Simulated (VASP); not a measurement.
# LaZn under changes of volume

One of the cells (26.895 Å³/atom); the others are scaled copies at fixed shape and fractional positions:

```xyz
2
Lattice="3.7748 0.0000 0.0000 0.0000 3.7748 0.0000 0.0000 0.0000 3.7748" Properties=species:S:1:pos:R:3 pbc="T T T"
La    1.8874    1.8874    1.8874
Zn    0.0000    0.0000    0.0000
```

| Item | Value |
| --- | --- |
| Program | VASP 6.6.1 |
| Functional | PBE |
| Potentials or basis | VASP PAW PBE potentials, release 64 (La, Zn) |
| Cutoff | 520 eV |
| k mesh | 7 × 7 × 7 |
| Occupations | fermi-dirac, width 0.05 eV |
| Spin | no spin polarisation |

| volume (Å³/atom) | energy over the lowest point (meV/atom) | pressure (GPa) |
| --- | --- | --- |
| 24.785 | 24.54 | 4.2 |
| 25.313 | 12.67 | 3.0 |
| 25.840 | 4.87 | 1.8 |
| 26.895 | 0.00 | -0.2 |
| 27.422 | ? | ? |
| 27.949 | 7.24 | -1.9 |

Q: What does the run at 27.422 Å³/atom give?

A: Energy over the lowest point 2.25 meV/atom; pressure -1.1 GPa.

Worked out: A Birch-Murnaghan fit of order 3 (a polynomial in V^(-2/3)) to the other rows has its minimum at 26.76 Å³/atom with B0 = V·E''(V) = 48 GPa and B' = 4.0. It gives 2.25 meV/atom at 27.422 Å³/atom, against the run's 2.25, and -dE/dV = -1.1 GPa, against -1.1.

Energies are extrapolated to zero smearing.

Time and hardware: 6 timed runs behind this (PBE equation of state; inputs of 2 atoms) needed 20 to 24 s of wall time each (median 22 s), on one MPI rank of Intel Xeon Platinum 8488C (Sapphire Rapids). Launch command: `mpirun -np 1 vasp_std > vasp.out`. The hosts were shared with other jobs, which can slow a run.
